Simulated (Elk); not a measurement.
**Doping LiAg through the nuclear charge of Ag**

In a virtual crystal each site holds one averaged atom with a fractional nuclear charge, a model of a random alloy or of doping without local disorder.

The cell is held:

```
cell (Å)
  3.1680 0.0000 0.0000
  0.0000 3.1680 0.0000
  0.0000 0.0000 3.1680
atom  nuclear charge  fractional position
  1  3.00  0.0000 0.0000 0.0000
  2  47.00  0.5000 0.5000 0.5000
```

The cell is entry 9008815 of the Crystallography Open Database, unrelaxed.

All numbers are LDA results (scalar-relativistic) from Elk 11.2.3 (with local patches), with a Γ-centred 10×10×10 k mesh, Fermi–Dirac smearing of 0.054 eV, R·Kmax = 7.5, lmax = 8, sphere radii Li 1.96, Ag 2.84 bohr, no spin polarisation. Methods: all-electron APW+lo with Dirac cores.

Elk's basis wasn't converged run by run.

Atom 2 changes charge, and the electrons follow. A fractional atom takes the basis of the next heavier element. N(EF) comes from the interpolated density of states, gaps from the mesh and a band path.

```json
{"charges": "46.90 (Pd–Ag)", "gap (eV)": "0.00", "N(EF), interpolated DOS (states/eV/atom)": "0.26", "sphere electrons − Z, atom 2": "-0.537", "interstitial electrons": "1.292"}
{"charges": "47.00 (Ag)", "gap (eV)": "0.00", "N(EF), interpolated DOS (states/eV/atom)": "0.29", "sphere electrons − Z, atom 2": "-0.550", "interstitial electrons": "?"}
{"charges": "47.15 (Ag–Cd)", "gap (eV)": "0.00", "N(EF), interpolated DOS (states/eV/atom)": "0.33", "sphere electrons − Z, atom 2": "-0.566", "interstitial electrons": "1.314"}
{"charges": "47.20 (Ag–Cd)", "gap (eV)": "0.00", "N(EF), interpolated DOS (states/eV/atom)": "0.34", "sphere electrons − Z, atom 2": "-0.573", "interstitial electrons": "1.319"}
{"charges": "47.40 (Ag–Cd)", "gap (eV)": "0.00", "N(EF), interpolated DOS (states/eV/atom)": "0.35", "sphere electrons − Z, atom 2": "-0.607", "interstitial electrons": "1.344"}
{"charges": "host + 0.40 e on a uniform background", "gap (eV)": "0.00", "N(EF), interpolated DOS (states/eV/atom)": "0.34", "sphere electrons − Z, atom 2": "?", "interstitial electrons": "1.478"}
```

**Question.** What belongs in the row "47.00 (Ag)", column "interstitial electrons"?

**Answer.** 1.301.

**Question.** Give the missing entry: row "host + 0.40 e on a uniform background", column "sphere electrons − Z, atom 2".

**Answer.** -0.375.

Timing: 6 timed runs behind this (inputs of 2 atoms) needed 13 s of wall time each, on one thread of Intel Xeon 6975P-C (Granite Rapids). Launch command: `OMP_NUM_THREADS=1 elk`. The machines were shared with other jobs.
